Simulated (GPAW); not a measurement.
Runs of GPAW 26.7.0 on PtSe2 (Sudovikovite). Symmetry: P-3m1, No. 164, trigonal system. The conventional cell has a = 3.724 Å, b = 3.724 Å, c = 5.062 Å, α = 90.00°, β = 90.00°, γ = 120.00°. Pt (site symmetry -3m) has 6 Se at 2.49 Å as nearest neighbours. Se (site symmetry 3m) is surrounded by 3 Pt at 2.49 Å. 

```csv
task,level,potentials or basis,spin,cell,cutoff (eV),eigensolver,band path,band points,spin axis theta (degrees),spin axis phi (degrees),grid spacing,pressure (GPa),largest force (eV/Å)
band structure,BLYP,"PAW data sets generated in the run's folder for this functional, pw","SOC, no magnetisation",as given,600,davidson,"GMKGALHA,LM,KH",60,54.7,45,-,(b),0.99
band structure,LDA,"PAW data sets generated in the run's folder for this functional, pw",off,as given,600,-,"GMKGALHA,LM,KH",100,-,-,-,-0.7,0.19
band structure,PBE,"GPAW PAW data sets (gpaw-data 1.2.1), fd",off,as given,-,-,"GMKGALHA,LM,KH",60,-,-,0.16 Å,-,0.61
band structure,PBE,"GPAW PAW data sets (gpaw-data 1.2.1), pw","SOC, no magnetisation",as given,600,-,"GMKGALHA,LM,KH",80,54.7,45,-,(a),0.61
band structure,LDA,"the program's PAW data sets (release 1.2.1) made for this functional, other valence, pw",off,as given,600,-,"GMKGALHA,LM,KH",100,-,-,-,0.1,0.30
band structure,PBE,"GPAW PAW data sets (gpaw-data 1.2.1), fd",off,as given,-,-,"GMKGALHA,LM,KH",60,-,-,0.2 Å,-,0.62
relaxation of cell and atoms,PW91+D3(BJ),"PAW data sets generated in the run's folder for this functional, pw",off,relaxed,600,-,-,-,-,-,-,0.0,-
```

Alike in all rows: k mesh 6 × 6 × 4; smearing fermi-dirac 0.05 eV.

Problem. Fill in the values left out.

Solution. (a) 7.4; (b) 14.3.

Caveats: spin-orbit coupling was added after a scalar SCF, so levels and gaps hold it while energy, forces, pressure and moments don't (some runs); the real-space grid adds noise to forces (some runs); the real-space grid changes only in steps as the cell moves (some runs); pairwise dispersion overbinds metals, which lowers pressure and volume (some runs).

The runs don't all hold the same shells in valence.

Wall times with 3 atoms in the input: BLYP band structure, 76 s; LDA band structure (2 runs), 1.8 to 2 min each; PBE band structure (3 runs), 91 s to 7.5 min each; PW91+D3(BJ) cell relaxation, 4.6 min. They ran on one thread of Arm Neoverse V1. This isn't a like-for-like benchmark. The hosts were shared with other jobs.
